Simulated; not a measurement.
# ThS (Fm-3m): single point with PBE

Aim: the single point of ThS with PBE.

All numbers are computed with an electronic-structure code; they aren't measurements. Logs are shortened: lines on timing, memory, paths and dates and some standing lists are left out, and cuts for length are marked.

### Step 1. Starting point

The structure is cubic, space group Fm-3m (No. 225). Conventional cell: a = 5.682 Å, b = 5.682 Å, c = 5.682 Å, α = 90.00°, β = 90.00°, γ = 90.00°. Th (site symmetry m-3m) is surrounded by 6 S at 2.84 Å. S (site symmetry m-3m) is surrounded by 6 Th at 2.84 Å.

### Step 2. Single point, PBE

Contents of input.yaml:

```yaml
crystal:
  lattice:
    - [0.0, 2.841, 2.841]
    - [2.841, 0.0, 2.841]
    - [2.841, 2.841, 0.0]
  atoms:
    - { symbol: Th, position: [0.0, 0.0, 0.0] }
    - { symbol: S, position: [0.5, 0.5, 0.5] }
hamiltonian:
  xc: pbe
  pseudopotentials: { kind: paw }
kpoints:
  mp_grid: { grid: [8, 8, 8] }
scf:
  occupations: { method: gaussian, width: 0.1 }
output:
  forces: true
  stress: true
  eigenvalues: true
```

Potentials or basis: built-in PAW.

On the command line:

```console
$ dft run input.yaml --threads 2 --pin off --max-ram 5632MiB --backend cpu --events-out ev --progress --plain --runs-dir out
```

Output:

```text
Warning: RAYON_NUM_THREADS=2 ignored (pool sized by the plan → 2); use --threads N
Engine: dft, aarch64-unknown-linux-gnu
Pseudopotentials: kind: paw
Pseudopotential: Th, paw, valence charge 12, recommended cutoff 420 eV (normal), Th.paw
Pseudopotential: S, paw, valence charge 6, recommended cutoff 420 eV (normal), S.paw
Functional definition: PBE
  parameter kappa = 0.804
  parameter beta = 0.06672455060314922
  exchange = pbe_x(kappa = kappa, mu = beta*pi^2/3)
  correlation = pbe_c(beta = beta)
Crystal: 2 atoms, lattice volume = 45.861 Å³
Basis set: ecut = 420 eV, 893 PW (Γ), exchange–correlation on 54×54×54 points (8 copies of the dense FFT grid, shifted against one another)
Bands: 13, of which v1, the nominal top of the filled ones, is band 9 counted from 1 (8 counted from 0)
Symmetry: 48 space group operations
Space group: Fm-3m (ITA 225), of the structure as read, at distance tolerance 3.6e-5 Å
k-points: 29 of 512
Non-local potential: Th, projectors of the file, l = 0: 3, l = 1: 2, l = 2: 2, l = 3: 3
Non-local potential: S, projectors of the file, l = 0: 2, l = 1: 2, l = 2: 2
PAW form: soft (Blöchl's): semilocal exchange-correlation on the pseudo side does not see the compensation charge
PAW one-centre angular grid: Th, 590 points (default); XC on 64 Gauss nodes
PAW one-centre angular grid: S, 110 points (default); XC on 64 Gauss nodes
Initial density: superposition of atomic densities (neutral atoms: chi_scale 0, normalization atom), corrected by the library's trained network
Initial wavefunctions: pseudopotential atomic-orbital guess
Functional: x = pbe(κ = 0.804, μ = 0.2195149727645171), c = pbe(β = 0.06672455060314922)
SCF iter   1: F=—  HF=-14139.418424 eV  |F-HF|=—  |Δ(HF+E_count)|=         —  Δρ=2.38e-3  dr2=1.16e-3  ethr=1.77e-3  ⟨swp⟩=4.7  Hψ=1920  notcnv=0
preconditioner: auto → Kerker (q_TF=auto, 2.335 Å⁻¹)  [metal: Δε(μ)=0.013 eV  Ē_g=11.938 eV  σ=0.100 eV  W_gap=0.07  n_scr=14 (ndim 8)  ℏωp=21.9 eV  f_vac=0.000  D(μ)=2.32/eV (n_scr^D=14)]
SCF iter   2: F=—  HF=-14139.417646 eV  |F-HF|=—  |Δ(HF+E_count)|=   7.78e-4  Δρ=1.35e-3  dr2=3.15e-4  ethr=6.45e-6  ⟨swp⟩=2.1  Hψ=831  notcnv=0
SCF iter   3: F=—  HF=-14139.418042 eV  |F-HF|=—  |Δ(HF+E_count)|=   3.96e-4  Δρ=2.40e-4  dr2=8.87e-6  ethr=1.75e-6  ⟨swp⟩=2.0  Hψ=530  notcnv=0
SCF iter   4: F=—  HF=-14139.418088 eV  |F-HF|=—  |Δ(HF+E_count)|=   4.60e-5  Δρ=9.01e-5  dr2=1.56e-6  ethr=4.93e-8  ⟨swp⟩=2.7  Hψ=616  notcnv=0
iter 5 did not close the SCF: its close was put off for the readings that it lacked (scf_convergence_deferred on its scf_iter line)
SCF iter   5: F=-14139.418089 eV  HF=-14139.418089 eV  |F-HF|=1.60e-8  |Δ(HF+E_count)|=   1.01e-6  Δρ=1.20e-5  dr2=3.50e-8  ethr=8.67e-9  ⟨swp⟩=2.9  Hψ=617  notcnv=0
SCF iter   6: F=-14139.418089 eV  HF=-14139.418089 eV  |F-HF|=1.02e-10  |Δ(HF+E_count)|=   2.05e-8  Δρ=1.83e-6  dr2=1.38e-9  ethr=1.95e-10  ⟨swp⟩=2.3  Hψ=1438  notcnv=0
SCF 1 converged in 6 iterations: F = -14139.418089 eV  dr2 = 1.38e-9
SCF converged after 6 iterations
Free energy (F): -14139.418089 eV
Harris-Foulkes:  -14139.418089 eV  (|F-HF|=1.02e-10)
Internal energy: -14139.406494 eV  (E = F + TS)
E sigma→0 (E₀):  -14139.412292 eV
Entropy (-TS):   -0.011596 eV (-5.798 meV/atom)
Fermi energy:    15.150256 eV
--- Per-component energies (eV) ---
  E_band       = 24.127686
  E_kinetic    = 337.885610
  E_local      = -384.656703  (includes V_loc(G=0)·N_el)
  E_nonlocal   = 188.591187
  E_hartree    = 101.396305
  E_xc         = -487.773483
  E_vxc        = -267.634942  (∫ρ·V_xc dr)
  E_paw        = -12650.280211  (= ΣΔE_a)
  E_vpaw       = -52.849871  (= ΣTr[D̂ρ^β])
  E_aug_tail   = 0.000002  (compensation charges beyond the density's cutoff)
  E_ewald      = -1244.569201
  E_smearing   = -0.011596  (= −TS)
  E_closure    = -0.000000  (closes the sum)
  Σ components = -14139.418089   (vs F -14139.418089, Δ=0.00e0)
--- Forces (eV/Å), atoms counted from 1 ---
  atom   1  Th    -0.00000000     0.00000000     0.00000000
  atom   2  S      0.00000000     0.00000000    -0.00000000
  max |Σ_I F_I| component: 3.91e-30 eV/Å
--- Stress (GPa, compression-positive) ---
        2.356415      -0.000000      -0.000000
       -0.000000       2.356415       0.000000
       -0.000000      -0.000000       2.356415
  P = ⅓ Tr σ = 2.3564 GPa (23.564 kbar)
--- Band table (eV; the first three rows and the last of 29) ---
  k-point 0: bands = ["-24.6905", "-2.4227", "-2.4227", "-2.4227", "0.2270", "10.9936", "10.9936", "10.9936", "14.6180", "14.6180", "14.6180", "15.8449", "15.8449"]
  k-point 1: bands = ["-24.6811", "-2.8060", "-2.4356", "-2.4356", "0.6760", "10.4142", "10.6752", "10.6752", "14.4211", "14.8405", "14.8405", "16.2405", "16.2405"]
  k-point 2: bands = ["-24.6583", "-3.4691", "-2.4663", "-2.4663", "1.5111", "9.3398", "10.0720", "10.0720", "14.5036", "15.4082", "15.4082", "16.8331", "16.8331"]
  k-point 28: bands = ["-24.6053", "-3.1700", "-3.1700", "-3.1631", "1.2936", "9.3559", "11.0259", "11.0259", "14.7380", "14.7380", "16.9288", "16.9288", "17.0396"]
```

It took 0.62 s on 2 threads of Arm Neoverse V2, shared host; peak memory 0.31 GiB.

What came out:

- Free energy: -14139.4181 eV
- Pressure: 2.4 GPa
- Band gap on the k mesh: none (metal or under the smearing width)

Levels at points of the mesh, in eV from the Fermi level:
```csv
k point,band 6,band 7,band 8,band 9,band 10,band 11,band 12,band 13
"(0.00, 0.00, 0.00)",-4.16,-4.16,-4.16,-0.53,-0.53,-0.53,0.69,0.69
"(0.00, 0.00, -0.50)",-7.03,-5.72,-5.72,0.49,1.12,1.12,2.04,2.04
"(0.00, -0.50, -0.50)",-3.90,-3.90,-3.80,-2.93,1.59,1.62,1.95,1.95
```

Caveat: spin-orbit coupling is left out, which moves the levels of the heavy elements.
